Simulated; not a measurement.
**TlBi: what symmetry allows forces and stress to be**

```yaml
crystal:
  lattice:
    - [4.05937, -0.03824, -0.07983]
    - [-0.03824, 3.98329, -0.03824]
    - [-0.07983, -0.03824, 4.05937]
  atoms:
    - { symbol: Tl, position: [0.98937, 0.00000, 0.01063] }
    - { symbol: Bi, position: [0.51063, 0.50000, 0.48937] }
```

Computed with an electronic-structure code, DFT PBE, scalar-relativistic, plane waves, PAW.

Plane waves to 420 eV, a k mesh through Γ of 10×10×10 on the computed 2-atom cell and Gaussian smearing (0.10 eV); no spin polarisation.

This distorted cell has space group C2, with 2 operations.

Question: Without a calculation: in which directions can each atom feel a force?

Answer: A force must be left unchanged by every operation that keeps its atom in place, so it lies in the space that those operations leave fixed. Atoms that the group maps onto each other feel forces of one size.
| atom | site symmetry | operations at the site | equivalent to atom | allowed force (Cartesian) |
| --- | --- | --- | --- | --- |
| Tl1 | 2 | 2 | 1 | along (0.71, 0.00, -0.71) |
| Bi2 | 2 | 2 | 2 | along (0.71, 0.00, -0.71) |

That leaves 2 independent force components of 6, tied by 1 condition that the forces sum to zero, so 1 remains. A relaxation in this cell that keeps the symmetry moves the atoms in these directions alone.

Question: And the stress tensor?

Answer: It must be invariant under the point group, which leaves 4 independent components: xx = zz, yz = xy.

Question: Do the computed values obey this?

Answer: Yes. Forces (eV/Å):
```
Tl1  0.079  0.000 -0.079
Bi2 -0.079  0.000  0.079
```

Stress (GPa, compression positive, xx yy zz yz xz xy): -0.89 -1.35 -0.89 0.03 0.18 0.03. The program imposes the same operations on density, forces and stress, so this confirms the analysis and is no independent test of the calculation.

Spin–orbit coupling is left out, which can shift energies with elements as heavy as these.

Timing: the PBE single point behind this (2 atoms in its input) took 61 s (wall time) on one thread (processor not recorded). Command: `dft run input.yaml --threads 1 --pin off --max-ram 1331MiB --backend cpu --events-out ev --progress --plain --runs-dir out`. The program was a development build.
